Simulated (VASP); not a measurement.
Crystal: NbB2.

```xyz
3
Lattice="3.0860 0.0000 0.0000 -1.5430 2.6726 0.0000 0.0000 0.0000 3.3060" Properties=species:S:1:pos:R:3 pbc="T T T"
Nb    0.0000    0.0000    0.0000
B     0.0000    1.7817    1.6530
B     1.5430    0.8909    1.6530
```

| Quantity | Value |
| --- | --- |
| Program | VASP 6.6.1 |
| Task | relaxation of cell and atoms |
| Functional | PBEsol |
| Potentials or basis | VASP PAW PBE potentials, release 64 (Nb_sv, B) |
| Cutoff | 520 eV |
| k mesh | 3 × 3 × 2 |
| Occupations | gaussian, width 0.1 eV |
| Spin | no spin polarisation |

At the start: pressure 3.4 GPa; volume 9.09 Å³/atom.

Question: How do energy, volume and symmetry change on relaxing?

Answer: Over 7 steps the energy falls by 2.6 meV/atom and the volume is 9.18 Å³/atom (+1.0 %); space group P6/mmm (No. 191, to 0.05 Å).

The path:
```tsv
step	energy change (eV)	largest force (eV/Å)	pressure (GPa)	volume (Å³)
1	0.0000	0.0000	3.36	27.27
2	0.0004	0.0000	-5.12	28.02
3	-0.0066	0.0000	-1.01	27.64
4	-0.0075	0.0000	-0.03	27.53
5	-0.0077	0.0000	-0.33	27.57
6	-0.0077	0.0000	0.34	27.51
7	-0.0077	0.0000	0.01	27.54
```

Final structure:
```cif
data_structure
_symmetry_space_group_name_H-M 'P 1'
_symmetry_Int_Tables_number 1
_cell_length_a 3.1099
_cell_length_b 3.1099
_cell_length_c 3.2877
_cell_angle_alpha 90.000
_cell_angle_beta 90.000
_cell_angle_gamma 120.000
_cell_volume 27.54
loop_
_atom_site_label
_atom_site_type_symbol
_atom_site_fract_x
_atom_site_fract_y
_atom_site_fract_z
_atom_site_occupancy
Nb1 Nb 0.00000 0.00000 0.00000 1
B1 B 0.33333 0.66667 0.50000 1
B2 B 0.66667 0.33333 0.50000 1
```

Caveat: the k mesh is coarse (spacing up to 0.95 Å⁻¹), so the values aren't converged; the PAW data sets were made with another functional, which shifts forces and pressure a little.

The PBEsol cell relaxation behind this (3 atoms in its input) took 9.7 s of wall time on 4 MPI ranks of AMD EPYC 7R43 (Zen 3). Launch command: `mpirun -np 4 vasp_std > vasp.out`. The host was shared with other jobs, which can slow a run.
